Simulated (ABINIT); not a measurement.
Runs of ABINIT 10.8.3 (patched build) on SiS2. It takes space group Ibam (No. 72, orthorhombic). The conventional cell has a = 5.564 Å, b = 9.545 Å, c = 5.552 Å, α = 90.00°, β = 90.00°, γ = 90.00°. S (site symmetry m) has 2 Si at 2.13 Å as nearest neighbours. Si (site symmetry 222) is surrounded by 4 S at 2.13 Å. 

| task | level | potentials or basis | cell | k mesh | cell freedom (optcell) | cutoff smearing ecutsm (Ha) | optimiser (ionmov) | force stop (Ha/bohr) | gap on the mesh (eV) | pressure (GPa) | relaxed volume (Å³/atom) | largest force (eV/Å) |
| --- | --- | --- | --- | --- | --- | --- | --- | --- | --- | --- | --- | --- |
| band structure | PBEsol | JTH PAW PBE v2.0 | as given | 7 × 7 × 7 | - | - | - | - | (c) | 0.6 | - | 0.14 |
| single point | PBE | JTH PAW PBE v2.0 | as given | 7 × 7 × 7 | - | - | - | - | 2.76 | (b) | - | (d) |
| relaxation of cell and atoms | PBEsol | JTH PAW PBE v2.0 | relaxed | 5 × 5 × 5 | 2 | 0.5 | 22 | 0.0001 | 2.79 | 0.0 | 25.94 | - |
| relaxation of cell and atoms | LDA | JTH PAW LDA v2.0 | relaxed | 4 × 4 × 4 | 2 | 0.5 | 22 | 0.0005 | 2.41 | 0.0 | 22.72 | 0.01 |
| band structure | LDA | JTH PAW LDA v2.0 | as given | 7 × 7 × 7 | - | - | - | - | (a) | -1.0 | - | 0.02 |

Alike in all rows: no spin polarisation; cutoff (eV) 544; smearing fermi-dirac 0.05 eV.

Fill in the values left out.

(a) 2.56; (b) 2.1; (c) 2.68; (d) 0.23.

Caveats: the PAW data sets were made with another functional, which shifts forces and pressure a little (some runs); an odd mesh through Γ misses points on the zone boundary, where band edges often lie (some runs).

Not every run made on this cell is shown here.

Wall times with 6 atoms in the input: PBE single point, 7.9 min on one thread; LDA band structure, 11 min on one thread; LDA cell relaxation, 11 min on one thread; PBEsol band structure, 14 min on one thread; PBEsol cell relaxation, 16 min on 4 MPI ranks. They ran on Arm Neoverse V1 or Arm Neoverse V2. Launch command of the longest: `mpirun --bind-to none -np 4 abinit run.abi > log 2>&1`. The times give a sense of scale, and aren't a controlled comparison. The hosts were shared, so the times are rough.
